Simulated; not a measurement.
A 4-atom cell of ZnCdSe₂ (P3m1) from a materials database at its r2SCAN geometry, run in a plane-wave code at 3 levels of theory. (Simulation; spin polarisation is off.)

The LDA input:
```yaml
crystal:
  lattice:
    - [4.1543436109, 0.0, 0.0]
    - [-2.0771718054, 3.5977671031, 0.0]
    - [0.0, 0.0, 6.8821846598]
  atoms:
    - { symbol: Zn, position: [0.0, 0.0, 0.0006218624] }
    - { symbol: Cd, position: [0.6666666667, 0.3333333333, 0.4936342328] }
    - { symbol: Se, position: [0.6666666667, 0.3333333333, 0.1091623302] }
    - { symbol: Se, position: [0.0, 0.0, 0.6445815746] }
kpoints:
  mp_grid: { grid: [12, 12, 4] }
  band_path:
    path:
      - [0.0, 0.0, 0.0]
      - [0.5, 0.0, 0.0]
      - [0.3333333333, 0.3333333333, 0.0]
      - [0.0, 0.0, 0.5]
      - [0.5, 0.0, 0.5]
      - [0.3333333333, 0.3333333333, 0.5]
    npoints: 1
hamiltonian:
  xc: lda
scf:
  occupations: { method: fixed }
  n_extra_bands: 5
output:
  forces: true
  stress: true
  eigenvalues: true
```

Main results, then, where recorded, the levels near the gap in eV from the Fermi energy (columns number the bands from 0), one row a point of the path (Γ, M, K, A, L, H):
```
Crystal: 4 atoms, lattice volume = 102.864 Å³
Symmetry: 6 space group operations
Space group: P3m1 (ITA 156)
```
```
Basis set: ecut = 420 eV, 1985 PW (Γ)
k-points: 69 of 576 (time reversal used)
SCF converged after 8 iterations
Free energy (F): -22132.912400 eV
Fermi energy:    6.797347 eV
--- Forces (eV/Å), atoms counted from 1 ---
  atom   1  Zn      0.00000      0.00000    -0.01624
  atom   2  Cd      0.00000      0.00000      0.05126
  atom   3  Se      0.00000      0.00000      0.04738
  atom   4  Se      0.00000      0.00000    -0.08240
--- Stress (GPa, compression-positive) ---
       -3.207941       0.000000       0.000000
        0.000000      -3.207941       0.000000
        0.000000       0.000000      -3.345465
  P = ⅓ Tr σ = -3.2538 GPa (-32.538 kbar)
```
```tsv
band_29	band_30	band_31	band_32	band_33	band_34
-0.268	0.000	0.000	0.454	2.110	5.540
-2.111	-1.645	-0.783	2.787	3.229	4.483
-2.234	-2.147	-1.867	3.723	4.682	4.843
-0.767	-0.253	-0.253	1.880	2.684	5.034
-1.715	-1.528	-1.225	2.421	2.728	4.199
-2.505	-1.413	-1.258	3.325	3.537	5.267
```

LDA gives a direct gap of 0.45 eV at Γ.

r2SCAN. Against the first input these blocks differ (the band path and keys that only write files left aside):
```yaml
hamiltonian:
  xc: r2scan
```

```
Basis set: ecut = 500 eV, 2599 PW (Γ)
k-points: 69 of 576 (time reversal used)
SCF converged after 8 iterations
Free energy (F): -22553.215661 eV
Fermi energy:    6.818085 eV
--- Forces (eV/Å), atoms counted from 1 ---
  atom   1  Zn      0.00000      0.00000    -0.00284
  atom   2  Cd      0.00000      0.00000    -0.00218
  atom   3  Se      0.00000      0.00000      0.00219
  atom   4  Se      0.00000      0.00000      0.00286
--- Stress (GPa, compression-positive) ---
       -0.029247       0.000000       0.000000
        0.000000      -0.029247       0.000000
        0.000000       0.000000      -0.004008
  P = ⅓ Tr σ = -0.0208 GPa (-0.208 kbar)
```
```tsv
band_29	band_30	band_31	band_32	band_33	band_34
-0.251	0.000	0.000	1.237	2.787	6.158
-2.131	-1.625	-0.784	3.367	3.867	4.961
-2.223	-2.147	-1.865	4.187	5.310	5.480
-0.775	-0.248	-0.248	2.564	3.387	5.647
-1.714	-1.521	-1.221	3.018	3.342	4.766
-2.491	-1.425	-1.264	3.984	4.166	5.764
```

r2SCAN gives a direct gap of 1.24 eV at Γ. The mean stress is close to zero (-0.02 GPa).

Task: Another run on the same cell gave
```
Basis set: ecut = 420 eV, 1985 PW (Γ)
k-points: 24 of 144 (time reversal used)
hybrid outer 1: dexx = +2.360e-2 eV, tail = 1.53e-4 eV
hybrid outer 2: dexx = +1.780e-6 eV, tail = 7.17e-8 eV, Δε = 4.15e-3 eV, ΔF = 5.16e-3 eV/Å
hybrid outer 3: dexx = +7.726e-10 eV, tail = 1.03e-9 eV, Δε = 1.68e-4 eV, ΔF = 1.32e-4 eV/Å
hybrid SCF converged: 3 outer / 16 inner (+3 warm-up)
Free energy (F): -22521.208473 eV
Fermi energy:    6.527548 eV
--- Forces (eV/Å), atoms counted from 1 ---
  atom   1  Zn      0.00000      0.00000      0.02004
  atom   2  Cd      0.00000      0.00000      0.01241
  atom   3  Se      0.00000      0.00000      0.06790
  atom   4  Se      0.00000      0.00000    -0.10032
--- Stress (GPa, compression-positive) ---
        0.641266       0.000000       0.000000
        0.000000       0.641266       0.000000
        0.000000       0.000000       0.560140
  P = ⅓ Tr σ = 0.6142 GPa (6.142 kbar)
```
```tsv
band_29	band_30	band_31	band_32	band_33	band_34
-0.263	0.000	0.000	1.724	3.313	6.723
-2.229	-1.708	-0.833	3.932	4.427	5.509
-2.348	-2.259	-1.987	4.712	6.016	6.224
-0.822	-0.261	-0.261	3.126	3.904	6.209
-1.796	-1.592	-1.296	3.565	3.868	5.315
-2.647	-1.491	-1.316	4.544	4.725	6.349
```
Which level of theory and mesh gave it?

Result: It is HSE06, judged by the exchange loop and the size of the gap (a near hybrid could fit too), on 6×6×4; the blocks that differ from the first input, but for the band path:
```yaml
kpoints:
  mp_grid: { grid: [6, 6, 4] }
hamiltonian:
  xc: hse06
```
The HSE06 gap is direct at Γ: 1.72 eV. With the atoms held, the mean pressure is +0.6 GPa (compression positive). The stress of a hybrid is loosely converged here.

The hybrids run on coarser meshes, which limits their stresses and small splittings of levels.

Totals of different functionals can't be compared.

Spin-orbit coupling is left out.

The meshes of the hybrids are coarse, so their gaps aren't converged to the digits shown.

Timing: 6 timed runs behind this (inputs of 4 atoms) took 14 s to 4 min of wall time each (median 28 s), on 2 threads of Arm Neoverse V2. For example: LDA single point, 14 s; r2SCAN single point, 34 s; r2SCAN relaxation, 56 s; HSE06 single point, 4 min. Launch command: `dft run input.yaml --threads 2 --pin off --max-ram 2211MiB --backend cpu --events-out ev --progress --plain --runs-dir out`. This isn't a like-for-like benchmark. The hosts were shared, and the program was a development build.
